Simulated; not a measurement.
**A series in space group P6_3/mmc**

All 4 crystals share space group P6_3/mmc (No. 194) and the same kinds of sites, 4 atoms in the primitive cell. They are database entries and needn't be the stable phases. The set is a selection: crystals with unstable modes on a coarse mesh or in a metal were left out. Cells are relaxed by PAW under the functional.

Quantity: harmonic phonons by finite displacements (negative means unstable), on a 1×1×1 q mesh. Level: PBEsol, all-electron LAPW, scalar-relativistic.

| crystal | cell (conventional) | k mesh | smearing (eV) |
| --- | --- | --- | --- |
| SbPd | a = 4.091, c = 5.568 Å | 10×10×6 | 0.10 |
| SbPt | a = 4.169, c = 5.479 Å | 8×8×6 | 0.10 |
| ScTe | a = 4.035, c = 6.966 Å | 8×8×4 | 0.10 |
| TeRh | a = 4.010, c = 5.598 Å | 8×8×6 | 0.05 |

Problem. Rank them by highest mode, lowest first.
A. SbPt
B. ScTe
C. SbPd
D. TeRh

Solution. A (184 cm⁻¹), C (206 cm⁻¹), D (216 cm⁻¹), B (234 cm⁻¹).

All values:

```csv
crystal,highest mode (cm⁻¹),lowest optical at Γ (cm⁻¹)
SbPd,206,86.0
SbPt,184,53.0
ScTe,234,119
TeRh,216,80.4
```

Known limits: responses of metals move with mesh and smearing; zone-boundary modes aren't tested; no spin-orbit coupling on heavy atoms (SbPt).

Time and hardware: 4 of the runs behind this (PBEsol phonon) took 4 to 19 min of wall time each, on one thread of various AMD EPYC, Arm Neoverse and Intel Xeon processors. Launch command: `dft run input.yaml --threads 1 --pin off --max-ram 3072MiB --backend cpu --events-out ev --progress --plain --runs-dir out`. The hosts were shared, and the program was a development build.
